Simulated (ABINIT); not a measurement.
# YSb (Fm-3m) in ABINIT: notebook

The runs below take YSb through band structure, equation of state, with SOGGA, SCAN.

Program: ABINIT 10.8.3 (patched build). These are calculated values, not measurements. Logs are shortened: lines on timing, memory, paths and dates and some standing lists are left out, and cuts for length are marked. The log counts tension as positive stress, the text compression.

**1. The crystal as given**

Symmetry: Fm-3m, No. 225, cubic system. The conventional cell has a = 6.190 Å, b = 6.190 Å, c = 6.190 Å, α = 90.00°, β = 90.00°, γ = 90.00°. Sb (site symmetry m-3m) is surrounded by 6 Y at 3.10 Å. Y (site symmetry m-3m) is surrounded by 6 Sb at 3.10 Å.

**2. Band structure, SOGGA, spin-orbit coupling, no magnetisation**

Input file run.abi:

```
# Datasets: ground state, then fixed potential
ndtset 2

# Pseudopotentials
pp_dirpath "./"
pseudos "Sb.GGA_PBE-JTH.xml, Y.GGA_PBE-JTH.xml"

# Structure
acell 3*1.0 Angstrom
rprim
     0.0000000000     3.0950000000     3.0950000000
     3.0950000000     0.0000000000     3.0950000000
     3.0950000000     3.0950000000     0.0000000000
ntypat 2
znucl 51 39
natom 2
typat 1 2
xred
     0.0000000000     0.0000000000     0.0000000000
     0.5000000000     0.5000000000     0.5000000000

# Plane-wave basis
ecut 16.0
pawecutdg 32.0

# Exchange and correlation
ixc -150130

# Bands and occupations
occopt 3
tsmear 0.05 eV

# Spin
nspinor 2
nspden 1
pawspnorb 1

# SCF cycle
nstep 100

# Output
iomode 3
prtwf 0
prteig 0
prtebands 0
enunit 1
prtden1 1

# Dataset 1
kptopt1 4
ngkpt1 8 8 8
nshiftk1 1
shiftk1 0.0 0.0 0.0
nband1 34
tolvrs1 1.0e-9

# Dataset 2: bands along G-X-W-K-G-L-U-W-L-K
iscf2 -2
getden2 1
nband2 46
nbdbuf2 8
tolwfr2 1.0e-11
kptopt2 -9
ndivsm2 6
prteig2 1
kptbounds2
     0.0000000000     0.0000000000     0.0000000000
     0.5000000000     0.0000000000     0.5000000000
     0.5000000000     0.2500000000     0.7500000000
     0.3750000000     0.3750000000     0.7500000000
     0.0000000000     0.0000000000     0.0000000000
     0.5000000000     0.5000000000     0.5000000000
     0.6250000000     0.2500000000     0.6250000000
     0.5000000000     0.2500000000     0.7500000000
     0.5000000000     0.5000000000     0.5000000000
     0.3750000000     0.3750000000     0.7500000000
```

Potentials or basis: JTH PAW PBE v2.0.

Command:

```sh
> abinit run.abi > log 2>&1
```

run.abo:

```text
.Version 10.8.3 of ABINIT
 DATASET    1 : space group F4 3 2 (#209); Bravais cF (face-center cubic)
================================================================================
 Values of the parameters that define the memory need for DATASET  1.
     intxc =       0    ionmov =       0      iscf =      17    lmnmax =      18
     lnmax =       6     mgfft =      30  mpssoang =       3    mqgrid =    3001
     natom =       2  nloc_mem =       2    nspden =       1   nspinor =       2
    nsppol =       1      nsym =      24    n1xccc =       1    ntypat =       2
    occopt =       3   xclevel =       2
       mpw =        1243          nfft =       27000          nkpt =          32
 PAW method is used; the additional fine FFT grid is defined by:
   mgfftf=        45    nfftf =     91125
================================================================================
================================================================================

 DATASET    2 : space group F4 3 2 (#209); Bravais cF (face-center cubic)
================================================================================
 Values of the parameters that define the memory need for DATASET  2.
     intxc =       0    ionmov =       0      iscf =      -2    lmnmax =      18
     lnmax =       6     mgfft =      30  mpssoang =       3    mqgrid =    3001
     natom =       2  nloc_mem =       2    nspden =       1   nspinor =       2
    nsppol =       1      nsym =      24    n1xccc =       1    ntypat =       2
    occopt =       3   xclevel =       2
       mpw =        1243          nfft =       27000          nkpt =         103
 PAW method is used; the additional fine FFT grid is defined by:
   mgfftf=        45    nfftf =     91125
================================================================================
================================================================================

--------------------------------------------------------------------------------
------------- Echo of variables that govern the present computation ------------
--------------------------------------------------------------------------------
 -outvars: echo values of preprocessed input variables --------
            acell      1.8897261259E+00  1.8897261259E+00  1.8897261259E+00 Bohr
              amu      1.21753000E+02  8.89058500E+01
             ecut      1.60000000E+01 Hartree
           enunit           1
           getden1          0
           getden2          1
             iscf1         17
             iscf2         -2
                       outvar_i_n : Printing only first  50 k-points.
              ixc     -150130
           jdtset        1    2
                       outvar_i_n : Printing only first  50 k-points.
           kptopt1          4
           kptopt2         -9
         kptrlatt        8    0    0      0    8    0      0    0    8
[... 1860 lines left out ...]

 ----iterations are completed or convergence reached----

 Mean square residual over all n,k,spin=   54.125E-13; max=  99.994E-13
 reduced coordinates (array xred) for    2 atoms
       0.000000000000      0.000000000000      0.000000000000
       0.500000000000      0.500000000000      0.500000000000

 cartesian coordinates (angstrom) at end:
    1      0.00000000000000     0.00000000000000     0.00000000000000
    2      3.09500000000000     3.09500000000000     3.09500000000000
 length scales=  1.889726125908  1.889726125908  1.889726125908 bohr
              =  1.000000000000  1.000000000000  1.000000000000 angstroms
 Eigenvalues (   eV  ) for nkpt= 103  k points:
 kpt#   1, nband= 46, wtk=  1.00000, kpt=  0.0000  0.0000  0.0000 (reduced coord)
 -35.43913  -35.43913  -21.32951  -21.32951  -21.32951  -21.32951  -20.10109  -20.10109
 -20.10109  -20.10109  -20.08289  -20.08289  -16.38537  -16.38537  -14.97027  -14.97027
 -14.97027  -14.97027   -2.56583   -2.56583    7.50328    7.50328    8.29671    8.29671
   8.29671    8.29671    8.34489    8.34489    8.34489    8.34489    8.39734    8.39734
   9.00956    9.00956    9.00956    9.00956   11.08722   11.08722   13.64639   13.64639
  18.38841   18.39417   18.75601   18.76225   18.79449   18.80989
 kpt#   2, nband= 46, wtk=  1.00000, kpt=  0.0294  0.0000  0.0294 (reduced coord)
 -35.43907  -35.43907  -21.32955  -21.32955  -21.32950  -21.32950  -20.10121  -20.10121
 -20.10107  -20.10107  -20.08287  -20.08287  -16.38559  -16.38559  -14.97073  -14.97073
 -14.97056  -14.97056   -2.55356   -2.55356    7.39385    7.39385    8.02496    8.02496
   8.08364    8.08364    8.34093    8.34093    8.48477    8.48477    8.61187    8.61187
   9.01559    9.01559    9.21992    9.21992   11.18362   11.18362   13.68563   13.68563
  18.18867   18.19187   18.45121   18.47398   18.53814   18.67770
 kpt#   3, nband= 46, wtk=  1.00000, kpt=  0.0588  0.0000  0.0588 (reduced coord)
 -35.43890  -35.43890  -21.32964  -21.32964  -21.32948  -21.32948  -20.10155  -20.10155
 -20.10103  -20.10103  -20.08279  -20.08279  -16.38627  -16.38627  -14.97210  -14.97210
[... 690 lines left out ...]
 kpt# 102, nband= 46, wtk=  1.00000, kpt=  0.3875  0.3875  0.7250 (reduced coord)
 -35.43302  -35.43302  -21.32942  -21.32942  -21.32684  -21.32684  -20.10313  -20.10313
 -20.09871  -20.09871  -20.07956  -20.07956  -16.42159  -16.42159  -15.03749  -15.03749
 -15.00168  -15.00168   -1.18469   -1.18469    4.29803    4.29803    4.70396    4.70396
   5.90225    5.90225    8.47851    8.47851   10.35254   10.35254   10.67288   10.67288
  11.02687   11.02687   11.48460   11.48460   12.95124   12.95124   15.42583   15.42583
  15.83356   15.83356   17.47613   17.47614   18.19593   18.19847
 kpt# 103, nband= 46, wtk=  1.00000, kpt=  0.3750  0.3750  0.7500 (reduced coord)
 -35.43297  -35.43297  -21.32923  -21.32923  -21.32660  -21.32660  -20.10255  -20.10255
 -20.09840  -20.09840  -20.07946  -20.07946  -16.42284  -16.42284  -15.03782  -15.03782
 -15.00390  -15.00390   -1.20607   -1.20607    4.46427    4.46427    4.66235    4.66235
   5.97116    5.97116    8.28978    8.28978   10.42938   10.42938   10.78850   10.78850
  10.89078   10.89078   11.25048   11.25048   12.87621   12.87621   15.64381   15.64381
  15.84538   15.84538   17.79563   17.79564   18.10387   18.10407

== END DATASET(S) ==============================================================
================================================================================

 -outvars: echo values of variables after computation  --------
            acell      1.8897261259E+00  1.8897261259E+00  1.8897261259E+00 Bohr
           etotal1    -1.2130216463E+02
            fcart1    -0.0000000000E+00 -0.0000000000E+00 -0.0000000000E+00
                      -0.0000000000E+00 -0.0000000000E+00 -0.0000000000E+00
            rprim      0.0000000000E+00  3.0950000000E+00  3.0950000000E+00
                       3.0950000000E+00  0.0000000000E+00  3.0950000000E+00
                       3.0950000000E+00  3.0950000000E+00  0.0000000000E+00
           strten1     1.0059241512E-04  1.0059241512E-04  1.0059241512E-04
                       0.0000000000E+00  0.0000000000E+00  0.0000000000E+00
           xangst      0.0000000000E+00  0.0000000000E+00  0.0000000000E+00
                       3.0950000000E+00  3.0950000000E+00  3.0950000000E+00
             xred      0.0000000000E+00  0.0000000000E+00  0.0000000000E+00
                       5.0000000000E-01  5.0000000000E-01  5.0000000000E-01
 Calculation completed.
```

Wall time 5.7 min (1 thread of Arm Neoverse V1, shared host); peak memory 0.28 GiB.

Results:

- Free energy: -3300.8001 eV
- Pressure: -3.0 GPa
- Band gap on the k mesh: none (metal or under the smearing width)
- Valence electrons inside the program's atomic spheres: Sb 12.58; Y 8.02

Levels at the corners of the path, in eV from the Fermi level:
```
point  band 22  band 23  band 24  band 25  band 26  band 27  band 28  band 29  band 30  band 31
    Γ     0.16     0.95     0.95     0.95     0.95     1.00     1.00     1.00     1.00     1.05
    X    -3.01    -1.02    -1.02    -0.59    -0.59    -0.56    -0.56     2.51     2.51     2.79
    W    -2.67    -2.43    -2.43    -2.23    -2.23     2.21     2.21     2.32     2.32     2.71
    K    -2.88    -2.68    -2.68    -1.37    -1.37     0.95     0.95     3.09     3.09     3.45
    Γ     0.16     0.95     0.95     0.95     0.95     1.00     1.00     1.00     1.00     1.05
    L    -4.31    -1.96    -1.96    -1.70    -1.70     2.84     2.84     2.86     2.86     3.10
    U    -2.88    -2.68    -2.68    -1.37    -1.37     0.95     0.95     3.09     3.09     3.45
    W    -2.67    -2.43    -2.43    -2.23    -2.23     2.21     2.21     2.32     2.32     2.71
    L    -4.31    -1.96    -1.96    -1.70    -1.70     2.84     2.84     2.86     2.86     3.10
    K    -2.88    -2.68    -2.68    -1.37    -1.37     0.95     0.95     3.09     3.09     3.45
```

Caveat: the PAW data sets were made with another functional, which shifts forces and pressure a little.

**3. Equation of state, SOGGA**

Input file run.abi:

```
# Datasets: one volume each
ndtset 7
getwfk -1
scalecart1 3*0.9795861087
scalecart2 3*0.9864848297
scalecart3 3*0.9932883884
scalecart4 3*1.0000000000
scalecart5 3*1.0066227096
scalecart6 3*1.0131594038
scalecart7 3*1.0196128224

# Pseudopotentials
pp_dirpath "./"
pseudos "Sb.GGA_PBE-JTH.xml, Y.GGA_PBE-JTH.xml"

# Structure
acell 4.3769909755 4.3769909755 4.3769909755 Angstrom
rprim
     0.0000000000     0.7071067812     0.7071067812
     0.7071067812     0.0000000000     0.7071067812
     0.7071067812     0.7071067812     0.0000000000
ntypat 2
znucl 51 39
natom 2
typat 1 2
xred
     0.0000000000     0.0000000000     0.0000000000
     0.5000000000     0.5000000000     0.5000000000

# Plane-wave basis
ecut 16.0
pawecutdg 32.0

# k points
kptopt 1
ngkpt 8 8 8
nshiftk 1
shiftk 0.0 0.0 0.0

# Exchange and correlation
ixc -150130

# Bands and occupations
nband 17
occopt 3
tsmear 0.05 eV

# SCF cycle
nstep 100
tolvrs 1.0e-9

# Output
iomode 3
prtwf 1
prtden 0
prteig 0
prtebands 0
enunit 2
```

Potentials or basis: JTH PAW PBE v2.0.

Command:

```sh
> abinit run.abi > log 2>&1
```

run.abo:

```text
.Version 10.8.3 of ABINIT
 DATASET    1 : space group Fm -3 m (#225); Bravais cF (face-center cubic)
================================================================================
 Values of the parameters that define the memory need for DATASET  1.
     intxc =       0    ionmov =       0      iscf =      17    lmnmax =      18
     lnmax =       6     mgfft =      30  mpssoang =       3    mqgrid =    3001
     natom =       2  nloc_mem =       2    nspden =       1   nspinor =       1
    nsppol =       1      nsym =      48    n1xccc =       1    ntypat =       2
    occopt =       3   xclevel =       2
       mpw =        1174          nfft =       27000          nkpt =          29
 PAW method is used; the additional fine FFT grid is defined by:
   mgfftf=        45    nfftf =     91125
================================================================================
================================================================================
[... 71 lines left out ...]
 DATASET    7 : space group Fm -3 m (#225); Bravais cF (face-center cubic)
================================================================================
 Values of the parameters that define the memory need for DATASET  7.
     intxc =       0    ionmov =       0      iscf =      17    lmnmax =      18
     lnmax =       6     mgfft =      32  mpssoang =       3    mqgrid =    3001
     natom =       2  nloc_mem =       2    nspden =       1   nspinor =       1
    nsppol =       1      nsym =      48    n1xccc =       1    ntypat =       2
    occopt =       3   xclevel =       2
       mpw =        1316          nfft =       32768          nkpt =          29
 PAW method is used; the additional fine FFT grid is defined by:
[... 1462 lines left out ...]
            acell      8.2713141993E+00  8.2713141993E+00  8.2713141993E+00 Bohr
           etotal1    -1.2129665523E+02
           etotal2    -1.2129675851E+02
           etotal3    -1.2129649223E+02
           etotal4    -1.2129588892E+02
           etotal5    -1.2129498828E+02
           etotal6    -1.2129381145E+02
           etotal7    -1.2129238822E+02
            fcart1    -0.0000000000E+00 -0.0000000000E+00 -0.0000000000E+00
                      -0.0000000000E+00 -0.0000000000E+00 -0.0000000000E+00
            fcart2    -0.0000000000E+00 -0.0000000000E+00 -0.0000000000E+00
                      -0.0000000000E+00 -0.0000000000E+00 -0.0000000000E+00
            fcart3    -0.0000000000E+00 -0.0000000000E+00 -0.0000000000E+00
                      -0.0000000000E+00 -0.0000000000E+00 -0.0000000000E+00
            fcart4    -0.0000000000E+00 -0.0000000000E+00 -0.0000000000E+00
                      -0.0000000000E+00 -0.0000000000E+00 -0.0000000000E+00
            fcart5    -0.0000000000E+00 -0.0000000000E+00 -0.0000000000E+00
                      -0.0000000000E+00 -0.0000000000E+00 -0.0000000000E+00
[... 38 lines left out ...]
                       0.0000000000E+00  0.0000000000E+00  0.0000000000E+00
           xangst1     0.0000000000E+00  0.0000000000E+00  0.0000000000E+00
                       3.0318190065E+00  3.0318190065E+00  3.0318190065E+00
           xangst2     0.0000000000E+00  0.0000000000E+00  0.0000000000E+00
                       3.0531705479E+00  3.0531705479E+00  3.0531705479E+00
           xangst3     0.0000000000E+00  0.0000000000E+00  0.0000000000E+00
                       3.0742275621E+00  3.0742275621E+00  3.0742275621E+00
           xangst4     0.0000000000E+00  0.0000000000E+00  0.0000000000E+00
                       3.0950000000E+00  3.0950000000E+00  3.0950000000E+00
           xangst5     0.0000000000E+00  0.0000000000E+00  0.0000000000E+00
                       3.1154972862E+00  3.1154972862E+00  3.1154972862E+00
           xangst6     0.0000000000E+00  0.0000000000E+00  0.0000000000E+00
                       3.1357283548E+00  3.1357283548E+00  3.1357283548E+00
           xangst7     0.0000000000E+00  0.0000000000E+00  0.0000000000E+00
                       3.1557016854E+00  3.1557016854E+00  3.1557016854E+00
             xred      0.0000000000E+00  0.0000000000E+00  0.0000000000E+00
                       5.0000000000E-01  5.0000000000E-01  5.0000000000E-01
 Calculation completed.
```

Run time: 2.7 min. Hardware: 1 thread of Arm Neoverse V1, shared host; peak memory 0.16 GiB.

What came out:

```yaml
Equilibrium_volume: 28.32 Å³/atom
Bulk_modulus: 66 GPa
Pressure_derivative_of_the_bulk_modulus: 3.9
```

Energy against volume, from the lowest point:
```tsv
volume (Å³/atom)	energy (meV/atom)
27.868	1.41
28.461	0.00
29.054	3.62
29.647	11.83
30.240	24.09
30.833	40.10
31.426	59.46
```

Caveat: pressures at fixed basis lie under the slope of the energies; the PAW data sets were made with another functional, which shifts forces and pressure a little. The run has no spin-orbit coupling, so splittings on Sb are missing.

(Part 1 of 2 ends here.)
